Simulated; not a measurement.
## NbAs2: how the energy converges with the cutoff

NbAs2, C2, a = 9.357 Å, b = 3.382 Å, c = 7.792 Å, β = 119.5°. The structure is a COD entry; whether it is the stable form wasn't checked. The program: PBEsol, PAW, cutoff varied, Γ-centred 12×12×6 mesh on 6 atoms, Gaussian smearing 0.10 eV; no spin polarisation. Single points at one geometry, the cutoff alone changed; ΔE is the energy at zero smearing over the run at 850 eV (runs within 0.3 meV/atom of it are left out). The runs up to 380 eV lie under the cutoff recommended for these PAW datasets.

| cutoff (eV) | ΔE (meV/atom) |
| --- | --- |
| 150 | ? |
| 200 | 3869.82 |
| 250 | 581.17 |
| 300 | 54.45 |
| 350 | 4.34 |
| 380 | 1.57 |
| 420 | 0.83 |
| 460 | 0.50 |

**Question.** Assume ΔE falls exponentially with the cutoff, fit y = ln ΔE against x, the cutoff in eV, to the other rows, and predict the missing value.

**Answer.** y = 8.261, 6.365, 3.997, 1.468, 0.451, -0.186, -0.693. Means x = 337.1, y = 2.8090; Σ(Δx)² = 51743, ΣΔxΔy = -1898; the slope is their ratio. y = 15.18 − 0.03669 x, a factor of ten per 63 eV. At 150 eV this gives ΔE = 15938.61 meV/atom. The run gave 19008.00, a ratio of 0.84. Between neighbouring rows the decay runs from a factor of ten per 46 eV to one per 182 eV, so one exponential is only a rough guide. The fast fall gives way to a slow tail, so a fit to low cutoffs promises convergence too early.

Cost: 12 of the runs behind this (PBEsol single point; inputs of 6 atoms) took 48 s to 5.7 min of wall time each (median 1.7 min), on one thread of Intel Xeon 6975P-C (Granite Rapids) or Intel Xeon Platinum 8259CL (Skylake/Cascade Lake). Launch command: `dft run input.yaml --threads 1 --pin off --max-ram 2560MiB --backend cpu --events-out ev --progress --plain --runs-dir out`. The hosts were shared with other jobs. The program was a development build.
